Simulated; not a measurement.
# Ideal shear of a crystal plane in Ga₂AsP

Theory: DFT r2SCAN, scalar-relativistic, plane waves, PAW. Settings: plane waves to 500 eV, k-mesh 7×4×3 (Γ-centred), Gaussian smearing 0.05 eV. No spin polarisation. Energies are free energies at this smearing, counted from the undisturbed cell; pressure is positive in compression.

Zero of the scan (as given, not relaxed at this level; it stands at 0.0 GPa, and it needn't be the usual structure):

```yaml
crystal:
  lattice:
    - [1.96511, -3.40367, 0.00000]
    - [1.96511, -1.13456, -6.41726]
    - [9.82555, 3.40367, 0.00000]
  atoms:
    - { symbol: Ga, position: [0.33007, 0.00733, 0.22797] }
    - { symbol: Ga, position: [0.66341, 0.00733, 0.56130] }
    - { symbol: Ga, position: [0.99674, 0.00733, 0.89464] }
    - { symbol: Ga, position: [0.66999, 0.49253, 0.06295] }
    - { symbol: Ga, position: [0.00332, 0.49253, 0.39628] }
    - { symbol: Ga, position: [0.33665, 0.49253, 0.72961] }
    - { symbol: P, position: [0.83336, 0.12494, 0.10379] }
    - { symbol: P, position: [0.16669, 0.12494, 0.43712] }
    - { symbol: P, position: [0.50003, 0.12494, 0.77046] }
    - { symbol: As, position: [0.16658, 0.62520, 0.93709] }
    - { symbol: As, position: [0.49991, 0.62520, 0.27043] }
    - { symbol: As, position: [0.83324, 0.62520, 0.60376] }
```

The cut lies on the cell's a–b face, a (0 1 -1) plane (indices in the standard cell, whose axes needn't be the Cartesian ones shown) of area 25.61 Å², between layers 1.27 Å apart. Vector c is tilted by f times 1·a + 1·b (length 8.788 Å) with the atoms' Cartesian places fixed: one unrelaxed fault a cell. The traction is dγ/du, the slope of γ against the slip u in Å.

```
     f  γ (mJ/m²) traction (GPa)
0.0000          0             0.0
0.0833       1639            48.4
0.1667       6312            59.1
0.2500       7050           -31.7
0.3333       5923            11.8
0.4167       6360           -19.5
0.5000       3465           -39.9
0.5833       2115             0.4
0.6667       2506             4.8
0.7500       2534            -5.3
0.8333       1811           -12.1
0.9167        785           -15.7
```

Q: Read off the first barrier and the stress needed to climb it, and compare with Frenkel's sinusoid.

A: The traction changes sign between f = 0.167 and 0.250, so by linear interpolation the first maximum lies at f = 0.221, a slip of 1.94 Å, with γ ≈ 7530 mJ/m², which stands in for the unstable fault energy γ_us, and the steepest sampled slope before it is 59.1 GPa. A sinusoid γ = γ_us sin²(πu/λ) with its maximum there has λ = 3.88 Å and a largest slope πγ_us/λ = 60.9 GPa (1 mJ/m² per Å = 0.01 GPa). The stand-in is too high: the stress and forces give a traction of 100.4 GPa across the line at this point, so it is no saddle, and slip that bends off the line crosses lower.

Q: Is there a metastable fault on this line?

A: The samples dip to a local minimum of 5923 mJ/m² at f = 0.333. If it survives relaxation and slip across the line, it is a planar fault that lets a dislocation split into partials, more widely the lower its energy (an antiphase boundary, where the slip puts unlike atoms in each other's places).

The cut is rigid; relaxing the faces lowers these energies and usually the stresses.

The gap closes along the scan, which can put kinks into the curve.

Cost: 12 runs of about 14 core-minutes in all, on AMD EPYC 9R45 (Zen 5) (shared hosts).